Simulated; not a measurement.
# CrCuO2 (R-3m): the equilibrium volume, part 3 of 4

At what volume is CrCuO2 (R-3m) free of pressure?

DFT r²SCAN, scalar-relativistic, plane waves, PAW (the target; the first runs use scalar-relativistic PBE). The steps go on from the part before.

## Step 4: Stepping to 10.892 Å³/atom, shape and atoms relaxed

File input.yaml:

```yaml
crystal:
  lattice:
    - [1.4943191143, 0.862745543, 5.6325230112]
    - [-1.4943191143, 0.862745543, 5.6325230112]
    - [0.0, -1.7254910857, 5.6325230113]
  atoms:
    - { symbol: Cr, position: [0.5, 0.5, 0.5], spin: 2.72 }
    - { symbol: Cu, position: [0.0, 0.0, 0.0], spin: 0.05 }
    - { symbol: O, position: [0.108344169, 0.108344169, 0.108344169] }
    - { symbol: O, position: [0.891655831, 0.891655831, 0.891655831] }
basis:
  ecutwfc: 500
  ecutrho_ratio: 4
kpoints:
  mp_grid: { grid: [10, 10, 10] }
hamiltonian:
  xc: r2scan
scf:
  occupations: { method: gaussian, width: 0.05 }
output:
  forces: true
  stress: true
  eigenvalues: true
  populations: true
magnetization:
  spin_polarized: true
relax:
  f_tol: 0.01
  max_steps: 40
  cell: { stress_tol: 0.1, fix: [volume] }
```

Launch:

```bash
dft run input.yaml --threads 4 --pin off --max-ram 7168MiB --backend cpu --events-out ev --progress --plain --runs-dir out
```

Log:

```text
Warning: RAYON_NUM_THREADS=4 ignored (pool sized by the plan → 4); use --threads N
basis.fft_grid_basis auto: the FFT boxes are laid along the combinations [[1, 0, -1], [0, 1, -1], [0, 0, 1]] of the cell's own vectors, 2.989, 2.989 and 5.891 Å long. The dense box has 24×24×45 points. Along the cell's own vectors, as sized, it would have 45×45×45, 3.52 times as many. Of the 12 symmetry operations that the crystal satisfies within crystal.symmetry.tolerance (time reversal apart; of a slab, those that keep its plane) the dense box along the cell's own vectors carries 12, and the one as laid loses 8 of those. basis.fft_grid_basis: typed keeps the cell's own vectors: state it where this run's energies or levels are differenced outside the engine with another run's, or held beside a run that keeps those vectors.
Engine: dft, aarch64-unknown-linux-gnu
Pseudopotentials: kind: paw
Pseudopotential: Cr, paw, valence charge 14, recommended cutoff 500 eV (meta_gga), Cr.paw
Pseudopotential: Cu, paw, valence charge 19, recommended cutoff 500 eV (meta_gga), Cu.paw
Pseudopotential: O, paw, valence charge 6, recommended cutoff 500 eV (meta_gga), O.paw
Functional definition: r2SCAN
  parameter k0 = 0.174
  parameter k1 = 0.065
  parameter a1 = 4.9479
  exchange = r2scan_x(k0 = k0, k1 = k1, a1 = a1)
  correlation = r2scan_c
Crystal: 4 atoms, lattice volume = 43.569 Å³
Basis set: ecut = 500 eV, 1113 PW (Γ), FFT grids on a1−a3, a2−a3, a3, exchange–correlation on 96×96×180 points (64 copies of the dense FFT grid, shifted against one another)
Bands: 29, of which v1, the nominal top of the filled ones, is band 23 counted from 1 (22 counted from 0)
Symmetry: 12 space group operations
Space group: R-3m (ITA 166), of the structure as read, at distance tolerance 3.5e-5 Å
Magnetic group: BNS 166.97 (UNI 1327), of the structure as read, at distance tolerance 3.5e-5 Å
k-points: 116 of 1000
Non-local potential: Cr, projectors of the file, l = 0: 3, l = 1: 2, l = 2: 3, l = 3: 1
Non-local potential: Cu, projectors of the file, l = 0: 3, l = 1: 2, l = 2: 3, l = 3: 1
Non-local potential: O, projectors of the file, l = 0: 2, l = 1: 2, l = 2: 1
PAW form: soft (Blöchl's): semilocal exchange-correlation on the pseudo side does not see the compensation charge
PAW frozen core: Cr, regenerated for the run's functional (the file was generated under x = pbe(κ = 0.804, μ = 0.2195149727645171), c = pbe(β = 0.06672455060314922))
PAW frozen core: Cu, regenerated for the run's functional (the file was generated under x = pbe(κ = 0.804, μ = 0.2195149727645171), c = pbe(β = 0.06672455060314922))
PAW frozen core: O, regenerated for the run's functional (the file was generated under x = pbe(κ = 0.804, μ = 0.2195149727645171), c = pbe(β = 0.06672455060314922))
PAW one-centre angular grid: Cr, 590 points (default); XC on 160 Gauss nodes
PAW one-centre angular grid: Cu, 590 points (default); XC on 160 Gauss nodes
PAW one-centre angular grid: O, 302 points (default); XC on 160 Gauss nodes
Initial density: superposition of atomic densities (chi_scale 0.1, normalization cell, long waves kept (reshape's long-wave potential 0.30 eV rms))
Starting moments: Σ|m| = 2.77 μB on 2 of 4 sites
Initial wavefunctions: pseudopotential atomic-orbital guess
Functional: x = r2scan, c = r2scan; τ floored in thin density (d = 2e-4 eV/Å³)
SCF iter   1: F=—  HF=-11152.164572 eV  |F-HF|=—  |Δ(HF+E_count)|=         —  Δρ=5.34e-2 (↑4.95e-2 ↓5.34e-2)  dr2=1.71e0  dr2_τ=5.91e-2  dr2_m=5.54e-1  M=3.000 μB ∫|m|=3.046 μB  β_m=1.00  ethr=3.10e-3  ⟨swp⟩=4.6  Hψ=22694  notcnv=0
Mixer restart at iter 1: flushing history
preconditioner: auto → none  [insulator: Δε(μ)=0.645 eV  Ē_g=11.178 eV  σ=0.050 eV  W_gap=1.00  n_scr=16 (ndim 8)  ℏωp=30.3 eV  f_vac=0.000  D(μ)=0.00/eV (n_scr^D=0)  ε∞_Penn≈8.3]
SCF iter   2: F=—  HF=-11152.600243 eV  |F-HF|=—  |Δ(HF+E_count)|=   4.36e-1  Δρ=3.27e-2 (↑3.27e-2 ↓2.80e-2)  dr2=6.29e-1  dr2_τ=1.10e-2  dr2_m=1.84e-2  M=3.000 μB ∫|m|=3.037 μB  β_m=1.00  ethr=3.10e-3  ⟨swp⟩=2.0  Hψ=14778  notcnv=0  defer=302  κ⁻¹=1.0e0(r=1)
SCF iter   3: F=—  HF=-11152.642524 eV  |F-HF|=—  |Δ(HF+E_count)|=   4.23e-2  Δρ=1.63e-2 (↑1.63e-2 ↓1.51e-2)  dr2=1.35e-1  dr2_τ=5.69e-3  dr2_m=1.93e-3  M=3.000 μB ∫|m|=3.033 μB  β_m=1.00  ethr=1.40e-3  ⟨swp⟩=2.0  Hψ=11307  notcnv=0  defer=296  κ⁻¹=4.2e-2(r=2)
SCF iter   4: F=—  HF=-11152.828864 eV  |F-HF|=—  |Δ(HF+E_count)|=         —  Δρ=1.09e-2 (↑1.07e-2 ↓1.09e-2)  dr2=5.41e-2  dr2_τ=2.49e-3  dr2_m=2.12e-3  M=3.000 μB ∫|m|=3.057 μB  β_m=1.00  ethr=3.01e-4  ⟨swp⟩=2.0  Hψ=9837  notcnv=0  defer=296
Mixer restart at iter 4: flushing history
SCF iter   5: F=—  HF=-11152.880686 eV  |F-HF|=—  |Δ(HF+E_count)|=   5.18e-2  Δρ=7.01e-3 (↑7.01e-3 ↓6.96e-3)  dr2=2.28e-2  dr2_τ=1.23e-3  dr2_m=8.31e-5  M=3.000 μB ∫|m|=3.060 μB  β_m=1.00  ethr=1.20e-4  ⟨swp⟩=2.6  Hψ=12481  notcnv=0  defer=298  κ⁻¹=1.0e0(r=1)
SCF iter   6: F=—  HF=-11152.924357 eV  |F-HF|=—  |Δ(HF+E_count)|=   4.37e-2  Δρ=5.28e-3 (↑5.28e-3 ↓5.10e-3)  dr2=1.66e-2  dr2_τ=4.20e-4  dr2_m=2.23e-5  M=3.000 μB ∫|m|=3.060 μB  β_m=1.00  ethr=5.07e-5  ⟨swp⟩=2.0  Hψ=12926  notcnv=0  defer=298  κ⁻¹=4.4e-1(r=2)
SCF iter   7: F=—  HF=-11152.944058 eV  |F-HF|=—  |Δ(HF+E_count)|=   1.97e-2  Δρ=1.33e-3 (↑1.33e-3 ↓1.13e-3)  dr2=1.13e-3  dr2_τ=2.30e-5  dr2_m=8.22e-5  M=3.000 μB ∫|m|=3.056 μB  β_m=1.00  ethr=3.68e-5  ⟨swp⟩=2.0  Hψ=13820  notcnv=0  defer=298  κ⁻¹=1.6e-2(r=3)
SCF iter   8: F=—  HF=-11152.944898 eV  |F-HF|=—  |Δ(HF+E_count)|=   8.40e-4  Δρ=4.79e-4 (↑4.48e-4 ↓4.79e-4)  dr2=2.27e-4  dr2_τ=2.67e-6  dr2_m=3.74e-6  M=3.000 μB ∫|m|=3.052 μB  β_m=1.00  ethr=2.52e-6  ⟨swp⟩=2.5  Hψ=11728  notcnv=0  defer=298  κ⁻¹=2.8e-3(r=4)
SCF iter   9: F=—  HF=-11152.944833 eV  |F-HF|=—  |Δ(HF+E_count)|=   6.56e-5  Δρ=2.43e-4 (↑2.27e-4 ↓2.43e-4)  dr2=5.37e-5  dr2_τ=1.02e-6  dr2_m=7.92e-8  M=3.000 μB ∫|m|=3.052 μB  β_m=1.00  ethr=5.04e-7  ⟨swp⟩=1.0  Hψ=6728  notcnv=0  defer=298  κ⁻¹=6.0e-4(r=5)
SCF iter  10: F=—  HF=-11152.944832 eV  |F-HF|=—  |Δ(HF+E_count)|=   1.10e-6  Δρ=6.83e-5 (↑5.13e-5 ↓6.83e-5)  dr2=2.51e-6  dr2_τ=1.25e-7  dr2_m=2.03e-7  M=3.000 μB ∫|m|=3.051 μB  β_m=1.00  ethr=1.19e-7  ⟨swp⟩=2.0  Hψ=9826  notcnv=0  defer=298  κ⁻¹=4.8e-5(r=6)
SCF iter  11: F=—  HF=-11152.944834 eV  |F-HF|=—  |Δ(HF+E_count)|=   2.78e-6  Δρ=3.69e-5 (↑3.69e-5 ↓3.23e-5)  dr2=1.31e-6  dr2_τ=9.12e-9  dr2_m=6.88e-9  M=3.000 μB ∫|m|=3.051 μB  β_m=1.00  ethr=5.58e-9  ⟨swp⟩=2.0  Hψ=11662  notcnv=0  defer=298  κ⁻¹=3.4e-6(r=7)
SCF iter  12: F=—  HF=-11152.944835 eV  |F-HF|=—  |Δ(HF+E_count)|=   2.78e-7  Δρ=1.79e-5 (↑1.79e-5 ↓1.45e-5)  dr2=2.60e-7  dr2_τ=3.03e-9  dr2_m=3.89e-9  M=3.000 μB ∫|m|=3.051 μB  β_m=1.00  ethr=2.92e-9  ⟨swp⟩=1.0  Hψ=6728  notcnv=0  defer=298  κ⁻¹=7.7e-7(r=8)
SCF iter  13: F=—  HF=-11152.944835 eV  |F-HF|=—  |Δ(HF+E_count)|=   1.78e-7  Δρ=7.15e-6 (↑7.15e-6 ↓5.91e-6)  dr2=4.25e-8  dr2_τ=1.92e-10  dr2_m=2.78e-10  M=3.000 μB ∫|m|=3.051 μB  β_m=1.00  ethr=5.78e-10  ⟨swp⟩=2.4  Hψ=9367  notcnv=0  defer=298  κ⁻¹=3.4e-7(r=8)
SCF iter  14: F=-11152.944835 eV  HF=-11152.944835 eV  |F-HF|=8.80e-10  |Δ(HF+E_count)|=   2.38e-8  Δρ=2.86e-6 (↑2.86e-6 ↓2.19e-6)  dr2=8.03e-9  dr2_τ=4.33e-11  dr2_m=7.63e-11  M=3.000 μB ∫|m|=3.051 μB  ethr=9.44e-11  ⟨swp⟩=7.0  Hψ=23830  notcnv=0
SCF 1 converged in 14 iterations: F = -11152.944835 eV  dr2 = 8.03e-9
relax step   1: F+E_penalty+E_count = -11152.94483476 eV  Δ(F+E_penalty+E_count) = +0.000e0 eV  max|allowed force component| = 8.252e-2 eV/Å  Δτ_max = 0.0000 Å  P = +0.972 GPa  Ω = 43.569 Å³  fix = [volume]  reactions: volume +0.972 GPa  (14 SCF iters, dr2 threshold 1.00e-7 eV, accepted)
[... 15 lines left out ...]
relax step   2: F+E_penalty+E_count = -11152.94691019 eV  Δ(F+E_penalty+E_count) = -2.075e-3 eV  max|allowed force component| = 1.797e-2 eV/Å  Δτ_max = 0.0059 Å  P = +0.508 GPa  Ω = 43.569 Å³  energy of the carried Pulay correction = +1.297e-17 eV  fix = [volume]  reactions: volume +0.508 GPa  (8 SCF iters, dr2 threshold 4.00e-7 eV, accepted)
[... 8 lines left out ...]
relax step   3: F+E_penalty+E_count = -11152.94709007 eV  Δ(F+E_penalty+E_count) = -1.799e-4 eV  max|allowed force component| = 1.894e-2 eV/Å  Δτ_max = 0.0009 Å  P = +0.364 GPa  Ω = 43.569 Å³  energy of the carried Pulay correction = -6.485e-18 eV  fix = [volume]  reactions: volume +0.364 GPa  (5 SCF iters, dr2 threshold 4.00e-7 eV, accepted)
[... 11 lines left out ...]
relax step   4: F+E_penalty+E_count = -11152.94710612 eV  Δ(F+E_penalty+E_count) = -1.605e-5 eV  max|allowed force component| = 1.154e-3 eV/Å  Δτ_max = 0.0005 Å  P = +0.354 GPa  Ω = 43.569 Å³  energy of the carried Pulay correction = +1.297e-17 eV  fix = [volume]  reactions: volume +0.354 GPa  (8 SCF iters, dr2 threshold 3.80e-8 eV, accepted)
[... 10 lines left out ...]
relax step   5: F+E_penalty+E_count = -11152.94713939 eV  Δ(F+E_penalty+E_count) = -3.327e-5 eV  max|allowed force component| = 1.080e-3 eV/Å  Δτ_max = 0.0000 Å  P = +0.354 GPa  Ω = 43.569 Å³  fix = [volume]  reactions: volume +0.354 GPa  stress off target by 1.67e-2 GPa on what of the cell is left free  SCF on the basis re-selected at this cell (its energy is not comparable with the rows above)  (7 SCF iters)
basis re-selected at this cell: Δ(F+E_penalty+E_count) = -3.327e-5 eV, ΔP = +0.000 GPa vs the last step (what re-selecting the basis moved, of the pressure what is left beyond the Pulay correction that the steps carried, after the strain that the cell walked since its last selection, with what the two solves' SCF thresholds leave and, on support functions, any second-order correction that the steps lacked; it is no measure of the basis error at this ecutwfc). This SCF's stress stands 1.67e-2 GPa from its target on what of the cell is left free (relax.cell.stress_tol is 1.00e-1 GPa) and its largest allowed force component is 1.08e-3 eV/Å (relax.f_tol is 1.00e-2 eV/Å): within both
SCF converged after 7 iterations
Stability not checked: this state was not tested for a lower state beside it, because the mixer in use, unlike msr1, does not test its closes by its own steps (another_mixer; see scf.mixing.algorithm and scf.lower_state_search)
Magnetization: 3.0000 μB (24.0000 up, 21.0000 down)
Absolute magnetization: 3.0512 μB (∫|ρ↑−ρ↓|, with the PAW one-centre terms)
Spin contamination: 0.0171 ħ² per cell (⟨S²⟩ above its minimum at these occupations)
Per-site moments (μB) at R_I (Å): [(2.4483448689618696, 0.8203743458992986), (0.0012260912214289424, 0.7571070689647379), (0.01181312435139838, 0.7571070689647389), (0.011813124351398339, 0.7571070689647379)]
Free energy (F): -11152.947139 eV
Harris-Foulkes:  -11152.947139 eV  (|F-HF|=5.09e-11)
Internal energy: -11152.947139 eV  (E = F + TS)
E sigma→0 (E₀):  -11152.947139 eV
Fermi energy:    12.348197 eV
--- Per-component energies (eV) ---
  E_band       = -721.222349
  E_kinetic    = 992.882586
  E_local      = -6914.131405  (includes V_loc(G=0)·N_el)
  E_nonlocal   = 577.300476
  E_hartree    = 2969.489154
  E_xc         = -365.688145
  E_vxc        = -531.320917  (∫ρ·V_xc dr)
  E_paw        = -3206.127518  (= ΣΔE_a)
  E_vpaw       = -819.187359  (= ΣTr[D̂ρ^β])
  E_aug_tail   = 0.002229  (compensation charges beyond the density's cutoff)
  E_vtau       = 34.253842  (kinetic-family band-sum trace: ∫τ·v_τ [+ j·A + Jᵃ·Aᵃ] dr)
  E_ewald      = -5206.037199
  E_core_change = -0.637317  (= ΣΔE_core)
  E_smearing   = -0.000000  (= −TS)
  E_closure    = 0.000000  (closes the sum)
  Σ components = -11152.947139   (vs F -11152.947139, Δ=0.00e0)
--- Forces (eV/Å), atoms counted from 1 ---
  atom   1  Cr     0.00000000     0.00000000    -0.00000000
  atom   2  Cu    -0.00000000     0.00000000     0.00000000
  atom   3  O      0.00000000     0.00000000     0.00108030
  atom   4  O      0.00000000    -0.00000000    -0.00108030
  max |Σ_I F_I| component: 6.31e-30 eV/Å
--- Stress (GPa, compression-positive) ---
        0.346074       0.000000       0.000000
        0.000000       0.346074       0.000000
        0.000000       0.000000       0.371148
  P = ⅓ Tr σ = 0.3544 GPa (3.544 kbar)
--- Band table (eV; the first three rows and the last of 232) ---
  k-point 0 ↑: bands = ["-104.0618", "-64.3415", "-60.0516", "-59.8262", "-59.8262", "-34.5531", "-34.4713", "-34.4713", "-9.7844", "-8.2898", "3.1309", "5.6085", "5.6085", "7.4497", "7.7782", "8.6269", "8.6269", "9.4750", "9.4750", "9.6240", "9.6240", "10.1477", "10.1477", "10.4008", "14.1858", "14.9773", "14.9773", "18.7866", "20.8128"]
[... 3 lines left out ...]
--- Relaxed structure (4 steps of the walk, 4 accepted, 1 SCFs on fresh bases) ---
  F+E_penalty+E_count = -11152.94713939 eV   max|allowed force component| = 1.080e-3 eV/Å   (the final SCF, on the basis selected at the relaxed cell)
  cell:  # Å, volume = 43.5693 Å³
    - [1.4897988091032381, 0.860135743633913, 5.666754947765686]
    - [-1.4897988091032381, 0.860135743633913, 5.666754947765686]
    - [-4.841261087340262e-34, -1.720271486788502, 5.666754947838441]
  atoms:
    - { symbol: Cr, position: [0.5000000000000001, 0.5000000000000001, 0.5000000000000001] }
    - { symbol: Cu, position: [3.208160208683476e-21, 3.208160208683375e-21, 3.2081602134552753e-21] }
    - { symbol: O, position: [0.10796367545967817, 0.10796367545967817, 0.10796367545967815] }
    - { symbol: O, position: [0.8920363245403221, 0.8920363245403221, 0.892036324540322] }
--- Löwdin populations: 4 sites ---
  site symbol       q [e]    m [muB]
     0     Cr     12.7093     2.8552
     1     Cu     18.4092     0.0411
     2      O      6.8449     0.0267
     3      O      6.8449     0.0267
  spilling = 0.004260 (of n_electrons = 45.000000)
```

It took 46 s on 4 threads of Arm Neoverse V2, shared host; peak memory 0.72 GiB.

How the relaxation went:

| step | energy from step 1 (meV/atom) | largest force component (eV/Å) | pressure (GPa) | volume (Å³/atom) |
| --- | --- | --- | --- | --- |
| 1 | 0.0 | 0.083 | 0.97 | 10.892 |
| 2 | -0.5 | 0.018 | 0.51 | 10.892 |
| 3 | -0.6 | 0.019 | 0.36 | 10.892 |
| 4 | -0.6 | 0.001 | 0.35 | 10.892 |
| 5 | -0.6 | 0.001 | 0.35 | 10.892 |

Step 1 is the start. Step 5 repeats the geometry before it on a plane-wave basis chosen anew for the final cell, which leaves the energy as it was.

This gives: volume 10.892 Å³/atom, pressure 0.35 GPa, mesh gap 1.72 eV, spin moments in the atoms' spheres Cr 2.45 μB.

(Part 3 of 4 ends here.)
